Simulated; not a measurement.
The system is YbTlS2.

```xyz
4
Lattice="2.0458 1.1812 6.7526 -2.0458 1.1812 6.7526 0.0000 -2.3623 6.7526" Properties=species:S:1:pos:R:3 pbc="T T T"
Tl    0.0000    0.0000   10.1289
Yb    0.0000    0.0000    0.0000
S     0.0000    0.0000   15.0372
S     0.0000    0.0000    5.2207
```

The cell is a database's computed one.

Base run:

* Program: an electronic-structure code
* Functional: PBEsol
* Potentials or basis: all-electron LAPW, scalar-relativistic
* Cutoff: 215 eV
* Density cutoff: 860 eV
* Basis error allowed: 0.002 eV/atom
* k mesh: 8 × 8 × 8
* Occupations: fermi-dirac, width 0.05 eV
* Spin: collinear spin, ferromagnetic start
* Starting moments: [0.0, 1.0, 0.0, 0.0] μB

Its results: pressure -2.1 GPa; net moment 0.40 μB per cell; site moments Tl +0.01; Yb +0.34; S +0.02 μB; largest force 0.800 eV/Å.

The run is repeated on the same cell with these changes: functional from PBEsol to LDA. What comes out?

Pressure -4.2 GPa; net moment 0.36 μB per cell; site moments Tl +0.01; Yb +0.31; S +0.02 μB; largest force 0.834 eV/Å.

LDA binds more tightly than PBEsol, so the same cell stands under less pressure.

Caveats: an open f shell can end in a state above the lowest.

Not every run made on this cell is shown here.

Wall time of the runs with 4 atoms in the input: PBEsol band structure, 55 s; LDA band structure, 58 s. They ran on 4 threads of Intel Xeon 6975P-C (Granite Rapids). This isn't a like-for-like benchmark. The hosts were shared with other jobs. The program was a development build.
